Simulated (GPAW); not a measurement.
# FeAs2 (Lollingite) (Pnnm) in GPAW: further runs

The runs below take FeAs2 (Lollingite) through dielectric tensor, band structure, with LDA.

Program: GPAW 26.7.0. These are calculated values, not measurements. Logs are shortened: lines on timing, memory, paths and dates and some standing lists are left out, and cuts for length are marked. The log counts tension as positive stress, the text compression.

### Step 1. The structure

It takes space group Pnnm (No. 58, orthorhombic). Conventional cell: a = 5.301 Å, b = 5.986 Å, c = 2.882 Å, α = 90.00°, β = 90.00°, γ = 90.00°. As (site symmetry m) is surrounded by 3 Fe at 2.36 to 2.39 Å and 1 As at 2.49 Å. Fe (site symmetry 2/m) is surrounded by 6 As at 2.36 to 2.39 Å.

### Step 2. Dielectric tensor, LDA, collinear spin, ferromagnetic start

File run.py:

```python
import numpy as np
from ase import Atoms
from ase.dft.bandgap import bandgap
from ase.io import write
from gpaw import GPAW, PW
from gpaw.response.df import DielectricFunction

atoms = Atoms(['As', 'As', 'As', 'As', 'Fe', 'Fe'],
              cell=[[5.3012, 0.0, 0.0],
                    [0.0, 5.9858, 0.0],
                    [0.0, 0.0, 2.8822]],
              scaled_positions=[[0.3237, 0.8624, 0.5],
                                [0.6763, 0.1376, 0.5],
                                [0.8237, 0.6376, 0.0],
                                [0.1763, 0.3624, 0.0],
                                [0.5, 0.5, 0.5],
                                [0.0, 0.0, 0.0]],
              pbc=True)
atoms.set_initial_magnetic_moments([0.0, 0.0, 0.0, 0.0, 4.0, 4.0])

calc = GPAW(mode=PW(450),
            xc='LDA',
            kpts={'size': (4, 4, 7), 'gamma': True},
            occupations={'name': 'fermi-dirac', 'width': 0.001},
            nbands=36,
            convergence={'density': 0.0001},
            maxiter=150,
            txt='gpaw.txt')
atoms.calc = calc
energy = atoms.get_potential_energy()
calc.write('gs.gpw')
write('result.traj', atoms)
print(f'Energy: {energy:.6f} eV')
print('Moments:', calc.get_magnetic_moments().round(3))
print('Fermi level:', round(calc.get_fermi_level(), 4), 'eV')
print(f'Gap: {bandgap(calc)[0]:.4f} eV, direct: {bandgap(calc, direct=True)[0]:.4f} eV')

for size in [(3, 3, 5), (4, 4, 7)]:
    name = 'x'.join(str(n) for n in size)
    dense = calc.fixed_density(kpts={'size': size, 'gamma': True},
                               nbands=72, convergence={'bands': 66, 'eigenstates': 1e-7},
                               update_fermi_level=True, txt=f'dense-{name}.txt')
    dense.write(f'{name}.gpw', mode='all')
    df = DielectricFunction(f'{name}.gpw', frequencies=np.array([0.0]), hilbert=False, eta=0.001,
                            ecut=80, nbands=66, intraband=False, txt=f'df-{name}.txt')
    for xc in ['RPA']:
        for direction in ['x', 'y', 'z', [0, 1, 1], [1, 0, 1], [1, 1, 0]]:
            e0, e = df.get_macroscopic_dielectric_constant(xc=xc, direction=direction)
            print(f'{name} {xc} {direction}: {e0:.4f} without, {e:.4f} with local fields')
```

Potentials or basis: the program's PAW data sets (release 1.2.1) made for this functional, pw.

On the command line:

```bash
$ OMP_NUM_THREADS=1 python run.py
```

gpaw.txt:

```text
__  _  _
 | _ |_)|_||  |
 |__||  | ||/\| - 26.7.0

Input parameters:
  mode=PW(ecut=450.00000000000006),
  convergence={'density': 0.0001},
  kpts=MonkhorstPack(size=(4, 4, 7), gamma=True),
  maxiter=150,
  nbands=36,
  occupations=Occupations(name='fermi-dirac', width=0.001),
  xc=XC(name='LDA')

Diagonalizing LCAO Hamiltonian
Converting LCAO to pw mode
     .------------.
    /|            |
   / |            |
  /  |   As       |
 *   .---Fe-------.
 |  /     As  As /
 | /            /
 |/  As        /
 Fe-----------*

Atoms  # Å, Bohr magnetons
|   | symbol |        x |        y |        z |    initial magnetic moments |
|---|--------|----------|----------|----------|-----------------------------|
| 0 |     As | 1.715998 | 5.162154 | 1.441100 | ( 0.0000,  0.0000,  0.0000) |
| 1 |     As | 3.585202 | 0.823646 | 1.441100 | ( 0.0000,  0.0000,  0.0000) |
| 2 |     As | 4.366598 | 3.816546 | 0.000000 | ( 0.0000,  0.0000,  0.0000) |
| 3 |     As | 0.934602 | 2.169254 | 0.000000 | ( 0.0000,  0.0000,  0.0000) |
| 4 |     Fe | 2.650600 | 2.992900 | 1.441100 | ( 0.0000,  0.0000,  4.0000) |
| 5 |     Fe | 0.000000 | 0.000000 | 0.000000 | ( 0.0000,  0.0000,  4.0000) |

Unit cell  # Å
| periodic |        x |        y |        z |  lengths |    angles |
|----------|----------|----------|----------|----------|-----------|
|      yes | 5.301200 | 0.000000 | 0.000000 | 5.301200 | 90.000000 |
|      yes | 0.000000 | 5.985800 | 0.000000 | 5.985800 | 90.000000 |
|      yes | 0.000000 | 0.000000 | 2.882200 | 2.882200 | 90.000000 |

Number of symmetries: 4
Symmetry operations  # r_c * U_cc + t_c -> r_c
|   | kind |            matrix            |
|---|------|------------------------------|
| 0 |  E   |  1, 0, 0,  0, 1, 0,  0, 0, 1 |
| 1 |  σ   |  1, 0, 0,  0, 1, 0,  0, 0,-1 |
| 2 |  C2  | -1, 0, 0,  0,-1, 0,  0, 0, 1 |
| 3 |  i   | -1, 0, 0,  0,-1, 0,  0, 0,-1 |

BZ-sampling:
  Number of BZ points: 112
  Number of IBZ points: 40

  Monkhorst-Pack size: [4, 4, 7]
  Monkhorst-Pack shift: [0.125, 0.125, 0.0]

K-points  # in reciprocal-cell coordinates
|     |                                coordinates |     weight |
|-----|--------------------------------------------|------------|
|   0 | (  0.00000000,   0.00000000,   0.00000000) | 0.00892857 |
|   1 | (  0.00000000,   0.00000000,   0.14285714) | 0.01785714 |
|   2 | (  0.00000000,   0.00000000,   0.28571429) | 0.01785714 |
|   3 | (  0.00000000,   0.00000000,   0.42857143) | 0.01785714 |
|   4 | (  0.00000000,   0.25000000,   0.00000000) | 0.01785714 |
|   5 | (  0.00000000,   0.25000000,   0.14285714) | 0.03571429 |
|   6 | (  0.00000000,   0.25000000,   0.28571429) | 0.03571429 |
|   7 | (  0.00000000,   0.25000000,   0.42857143) | 0.03571429 |
|   8 | (  0.00000000,   0.50000000,   0.00000000) | 0.00892857 |
|   9 | (  0.00000000,   0.50000000,   0.14285714) | 0.01785714 |
| ... |                                            |            |
|  39 | (  0.50000000,   0.50000000,   0.42857143) | 0.01785714 |

Plane wave coefficients: 2012
Cutoff: 450.00000000000006 eV

Spin-components: 2 (collinear spins)
Bands:           36
Projectors:      32
Spin-degeneracy: 1
Datatype:        complex128

Parallelization:
  kpt:    1
  domain: 1
  band:   1

Density:
  Valence electrons: 36.0
  Components: 2
  Grid points: [27 30 15]
  Charge: 0.0  # |e|

Potential:
  Grid points: [27 30 15]

species:
  As:
    name:    Arsenic
    Z:       33.0
    valence: 5
    core:    28
    charge:  0.0  # [|e|]
    compensation charges:
      type: gauss
      rc: 0.33  # [Å]
      lmax: 2
    cutoffs:
      filter: 1.87  # [Å]
      core: 2.96  # [Å]
    projectors
    | kind |    occ | energy [eV] | rcut [Å] |
    |------|--------|-------------|----------|
    |   4s |  2.000 |     -14.691 |    1.058 |
    |   4p |  3.000 |      -5.342 |    1.058 |
    |    s |        |      12.520 |    1.058 |
    |    p |        |      21.869 |    1.058 |
    |    d |        |       0.000 |    1.058 |

    Using partial waves for As as LCAO basis

  Fe:
    name:    Iron
    Z:       26.0
    valence: 8
    core:    18
    charge:  0.0  # [|e|]
    compensation charges:
      type: gauss
      rc: 0.33  # [Å]
      lmax: 2
    cutoffs:
      filter: 2.06  # [Å]
      core: 2.67  # [Å]
    projectors
    | kind |    occ | energy [eV] | rcut [Å] |
    |------|--------|-------------|----------|
    |   4s |  2.000 |      -5.481 |    1.164 |
    |   4p |  0.000 |      -1.431 |    1.058 |
    |   3d |  6.000 |      -7.753 |    1.058 |
    |    s |        |      21.730 |    1.164 |
    |    p |        |      25.780 |    1.058 |
    |    d |        |      19.459 |    1.058 |

    Using partial waves for Fe as LCAO basis

Reference energy: -314795.510037  # eV

eigensolver:
  PPCG
  Converge bands: occupied
  niter=2

density mixing:
  MSR1-Mixer
  Pratt-step length: 0.05
  Maximum mixing coefficient: 0.75
  Old densities: 10
  SVD Regularization: 0.005
  Good broyden scale: 1.0
  Trust region scale: 1.0
  Backstep threshold: 4.0
  History deletion threshold: 6.0
  Fourier metric: weight=20.0, sigma=0.015

occupation numbers:
  Fermi-Dirac:
    width: 0.0010  # eV

poisson solver:
  ecut: 3600.0000000000005  # eV

xc functional:
  name: None

convergence criteria:
- Maximum integral of absolute [dens]ity change: 0.0001 electrons / valence electron
- Maximum [total energy] change in last 3 cyles: 0.0005 eV / valence electron
- Maximum integral of absolute [eigenst]ate change: 4e-08 eV^2 / valence electron
maximum number of iterations: 150

SCF iterations
|iter     | |      energy | eigst |  dens |  magmom |
|---------|-|-------------|-------|-------|---------|
|iter:   1| |  -43.132614 | +0.52 |       |  +8.0090|
|iter:   2| |  -42.316989 | -1.40 | -0.54 |  +7.7290|
|iter:   3| |  -42.500851 | -2.34 | -0.63 |  +6.2929|
|iter:   4| |  -43.109169 | -2.08 | -0.78 |  +4.0627|
|iter:   5| |  -44.779277 | -1.68 | -1.16 |  +1.8125|
|iter:   6| |  -45.133555 | -1.39 | -0.94 |  +1.6827|
|iter:   7| |  -44.022332 | -1.62 | -0.89 |  +0.3561|
|iter:   8| |  -44.013485 | -2.02 | -1.17 |  -0.1491|
|iter:   9| |  -44.014489c| -2.01 | -1.43 |  -0.9399|
|iter:  10| |  -44.014617c| -2.42 | -1.39 |  -0.0188|
|iter:  11| |  -44.020457c| -3.61 | -2.01 |  -0.0464|
|iter:  12| |  -44.020567c| -4.65 | -2.50 |  +0.0258|
|iter:  13| |  -44.020672c| -4.59 | -2.88 |  -0.0167|
|iter:  14| |  -44.020755c| -4.88 | -2.98 |  +0.0222|
|iter:  15| |  -44.020775c| -5.76 | -3.02 |  +0.0049|
|iter:  16| |  -44.020776c| -6.52 | -3.64 |  -0.0009|
|iter:  17| |  -44.020776c| -7.20 | -3.98 |  +0.0001|
|iter:  18| |  -44.020776c| -7.98c| -4.59c|  -0.0001|

Converged in 18 steps
Energy contributions relative to reference atoms: (reference = -314795.510037)

Energy contributions:
  Kinetic:          48.350338
  Coulomb:         -42.622046
  Zero:              0.224338
  External:          0.000000
  Xc:              -49.973406
  Entropy:          -0.000000
  Spinorbit:         0.000000
  ----------------------------
  Free energy:     -44.020776
  Extrapolated:    -44.020776

dipole moment: (-13.021233, -14.702802, -26.250518)  # |e|*Ang

Total magnetic moment: (0.000000, 0.000000, -0.000056)

Local magnetic moments
|        x |        y |         z |
|----------|----------|-----------|
| 0.000000 | 0.000000 |  0.000004 |  # As   0
| 0.000000 | 0.000000 |  0.000004 |  # As   1
| 0.000000 | 0.000000 | -0.000008 |  # As   2
| 0.000000 | 0.000000 | -0.000008 |  # As   3
| 0.000000 | 0.000000 | -0.000026 |  # Fe   4
| 0.000000 | 0.000000 |  0.000005 |  # Fe   5

Fermi level: 8.785
Eigenvalues  # (at kpt = [0.000, 0.000, 0.000])
| band index |      eig [eV] | occ [0-1] |      eig [eV] | occ [0-1] |
|------------|---------------|-----------|---------------|-----------|
|          0 |        -5.749 |     1.000 |        -5.749 |     1.000 |
|        ... |               |           |               |           |
|         10 |         6.983 |     1.000 |         6.983 |     1.000 |
|         11 |         7.371 |     1.000 |         7.371 |     1.000 |
|         12 |         7.538 |     1.000 |         7.538 |     1.000 |
|         13 |         7.555 |     1.000 |         7.555 |     1.000 |
|         14 |         8.073 |     1.000 |         8.073 |     1.000 |
|         15 |         8.425 |     1.000 |         8.425 |     1.000 |
[... 8 lines left out ...]
|         24 |        15.016 |     0.000 |        15.016 |     0.000 |
|         25 |        15.029 |     0.000 |        15.029 |     0.000 |
|        ... |               |           |               |           |
|         35 |        20.391 |     0.000 |        21.024 |     0.000 |

Gap: 0.236 eV
Transition (v -> c):
  (s=1, k=9, n=17, [0.00, 0.50, 0.14]) -> (s=0, k=2, n=18, [0.00, 0.00, 0.29])
Direct/indirect transitions are different
Direct gap: 0.404 eV
Transition at: (s=1, k=6, n=17, [0.00, 0.25, 0.29])
# Writing to gs.gpw (mode='')
```

Wall time 11 min (1 thread of Intel Xeon Platinum 8488C (Sapphire Rapids), shared host); peak memory 0.76 GiB.

Results:

- Free energy: -44.0208 eV
- Band gap on the k mesh: 0.24 eV, indirect (least direct gap 0.40 eV)
- Net moment: 0.00 μB per cell
- Electronic dielectric tensor (diagonal): 25.65, 37.34, 23.40

Electronic dielectric tensor:
```
25.65  0.00  0.00
 0.00 37.34  0.00
 0.00  0.00 23.40
```

Caveat: the gap is small at this level, which inflates the dielectric constant; the starting moments collapsed, and a magnetic state may lie lower; the long-wavelength limit can be off by several per cent where d states take part; an odd mesh through Γ misses points on the zone boundary, where band edges often lie. LDA gaps usually lie below the measured ones, often by a third to a half.

### Step 3. Band structure, LDA, collinear spin, ferromagnetic start

File run.py:

```python
from ase import Atoms
from ase.dft.bandgap import bandgap
from ase.io import write
from ase.units import GPa
from gpaw import GPAW, PW

atoms = Atoms(['As', 'As', 'As', 'As', 'Fe', 'Fe'],
              cell=[[5.3012, 0.0, 0.0],
                    [0.0, 5.9858, 0.0],
                    [0.0, 0.0, 2.8822]],
              scaled_positions=[[0.3237, 0.8624, 0.5],
                                [0.6763, 0.1376, 0.5],
                                [0.8237, 0.6376, 0.0],
                                [0.1763, 0.3624, 0.0],
                                [0.5, 0.5, 0.5],
                                [0.0, 0.0, 0.0]],
              pbc=True)
atoms.set_initial_magnetic_moments([0.0, 0.0, 0.0, 0.0, 3.0, 3.0])

calc = GPAW(mode=PW(600),
            xc='LDA',
            kpts={'size': (4, 3, 6), 'gamma': True},
            occupations={'name': 'fermi-dirac', 'width': 0.05},
            nbands=36,
            convergence={'density': 1e-05, 'energy': 1e-05},
            maxiter=150,
            txt='gpaw.txt')
atoms.calc = calc
energy = atoms.get_potential_energy()
forces = atoms.get_forces()
stress = atoms.get_stress()
calc.write('gs.gpw')
write('result.traj', atoms)
print(f'Energy: {energy:.6f} eV')
print('Forces (eV/A):')
print(forces.round(4))
print('Stress (GPa):', (stress / GPa).round(3))
print('Moments:', calc.get_magnetic_moments().round(3))
print('Fermi level:', round(calc.get_fermi_level(), 4), 'eV')
print(f'Gap: {bandgap(calc)[0]:.4f} eV, direct: {bandgap(calc, direct=True)[0]:.4f} eV')

path = atoms.cell.bandpath('GXSYGZURTZ,YT,UX,SR', npoints=60, eps=1e-4)
bs_calc = calc.fixed_density(kpts=path, symmetry='off', nbands=56,
                             convergence={'bands': 'CBM+6.0', 'eigenstates': 1e-6}, txt='bands.txt')
bs = bs_calc.band_structure()
bs.write('bs.json')
print(f'Gap on the path: {bandgap(bs_calc)[0]:.4f} eV')
```

Potentials or basis: the program's PAW data sets (release 1.2.1) made for this functional, pw.

On the command line:

```bash
$ OMP_NUM_THREADS=1 python run.py
```

It took 7 min on 1 thread of Intel Xeon Platinum 8259CL at 2.50GHz (Skylake/Cascade Lake), shared host; peak memory 0.72 GiB.

It converged, with:

| Property | Result |
| --- | --- |
| Free energy | -44.0947 eV |
| Pressure | -8.8 GPa |
| Largest force | 0.404 eV/Å |
| Band gap on the k mesh | 0.26 eV, indirect (least direct gap 0.47 eV) |
| Band gap along the path | 0.25 eV, indirect (least direct gap 0.57 eV) |
| Net moment | 0.00 μB per cell |

Forces on the atoms (eV/Å):
```
As  -0.368 -0.167  0.000
As   0.368  0.167  0.000
As  -0.368  0.167  0.000
As   0.368 -0.167  0.000
Fe   0.000  0.000  0.000
Fe   0.000  0.000  0.000
```

Stress tensor (GPa, compression positive):
```
-9.22  0.00  0.00
 0.00 -9.22  0.00
 0.00  0.00 -7.88
```

Levels at the corners of the path, in eV from the valence-band top:
Spin up:
| point | band 16 | band 17 | band 18 | band 19 | band 20 | band 21 |
| --- | --- | --- | --- | --- | --- | --- |
| Γ | -0.20 | -0.15 | -0.06 | 1.62 | 2.48 | 4.22 |
| X | -0.92 | -0.32 | -0.32 | 0.52 | 0.52 | 1.87 |
| S | -0.90 | -0.44 | -0.44 | 0.79 | 0.79 | 1.77 |
| Y | -0.59 | -0.15 | -0.15 | 3.17 | 3.17 | 3.61 |
| Γ | -0.20 | -0.15 | -0.06 | 1.62 | 2.48 | 4.22 |
| Z | -0.24 | -0.19 | -0.19 | 2.40 | 2.40 | 2.93 |
| U | -0.93 | -0.40 | -0.40 | 0.50 | 0.50 | 0.87 |
| R | -0.79 | -0.03 | -0.03 | 0.56 | 0.56 | 2.45 |
| T | -1.04 | -0.11 | -0.11 | 1.34 | 1.34 | 4.34 |
| Z | -0.24 | -0.19 | -0.19 | 2.40 | 2.40 | 2.93 |
| Y | -0.59 | -0.15 | -0.15 | 3.17 | 3.17 | 3.61 |
| T | -1.04 | -0.11 | -0.11 | 1.34 | 1.34 | 4.34 |
| U | -0.93 | -0.40 | -0.40 | 0.50 | 0.50 | 0.87 |
| X | -0.92 | -0.32 | -0.32 | 0.52 | 0.52 | 1.87 |
| S | -0.90 | -0.44 | -0.44 | 0.79 | 0.79 | 1.77 |
| R | -0.79 | -0.03 | -0.03 | 0.56 | 0.56 | 2.45 |
Spin down:
```csv
point,band 14,band 15,band 16,band 17,band 18,band 19,band 20,band 21,band 22,band 23
Γ,-1.07,-0.55,-0.20,-0.15,-0.06,1.62,2.48,4.22,4.72,4.75
X,-2.32,-0.92,-0.92,-0.32,-0.32,0.52,0.52,1.87,1.87,2.39
S,-2.09,-0.90,-0.90,-0.44,-0.44,0.79,0.79,1.77,1.77,4.15
Y,-1.14,-0.59,-0.59,-0.15,-0.15,3.17,3.17,3.61,3.61,4.20
Γ,-1.07,-0.55,-0.20,-0.15,-0.06,1.62,2.48,4.22,4.72,4.75
Z,-1.06,-0.24,-0.24,-0.19,-0.19,2.40,2.40,2.93,2.93,3.58
U,-1.37,-0.93,-0.93,-0.40,-0.40,0.50,0.50,0.87,0.87,2.64
R,-1.20,-0.79,-0.79,-0.03,-0.03,0.56,0.56,2.45,2.45,3.40
T,-1.18,-1.04,-1.04,-0.11,-0.11,1.34,1.34,4.34,4.34,4.85
Z,-1.06,-0.24,-0.24,-0.19,-0.19,2.40,2.40,2.93,2.93,3.58
Y,-1.14,-0.59,-0.59,-0.15,-0.15,3.17,3.17,3.61,3.61,4.20
T,-1.18,-1.04,-1.04,-0.11,-0.11,1.34,1.34,4.34,4.34,4.85
U,-1.37,-0.93,-0.93,-0.40,-0.40,0.50,0.50,0.87,0.87,2.64
X,-2.32,-0.92,-0.92,-0.32,-0.32,0.52,0.52,1.87,1.87,2.39
S,-2.09,-0.90,-0.90,-0.44,-0.44,0.79,0.79,1.77,1.77,4.15
R,-1.20,-0.79,-0.79,-0.03,-0.03,0.56,0.56,2.45,2.45,3.40
```

Caveat: the starting moments collapsed, and a magnetic state may lie lower.
